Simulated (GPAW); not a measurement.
The system is SnS.

```
CELL_PARAMETERS angstrom
0.00000 2.90000 2.90000
2.90000 0.00000 2.90000
2.90000 2.90000 0.00000
ATOMIC_POSITIONS crystal
Sn 0.50000 0.50000 0.50000
S 0.00000 0.00000 0.00000
```

Measurements of this composition are mostly on another form, of space group No. 62.

Base run:

| Item | Value |
| --- | --- |
| Program | GPAW 26.7.0 |
| Functional | PBEsol |
| Potentials or basis | PAW data sets generated in the run's folder for this functional |
| Cutoff | 600 eV |
| Basis | pw |
| k mesh | 8 × 8 × 8 |
| Occupations | fermi-dirac, width 0.05 eV |
| Spin | no spin polarisation |

Its results: pressure -2.0 GPa.

Task: The run is repeated on the same cell with these changes: cutoff from 600 eV to 450 eV; k mesh from 8 × 8 × 8 to 7 × 7 × 7. What comes out?

Result: Pressure -3.0 GPa.

Caveats: the cutoff is short for stress and forces, so pressures can be off by a GPa or more (some runs).

Time and hardware: of two timed runs behind this (PBEsol single point; inputs of 2 atoms), the shorter needed 6.5 s of wall time and the longer 31 s, on one thread of Arm Neoverse N1 or Intel Xeon 6975P-C (Granite Rapids). The hosts were shared with other jobs.
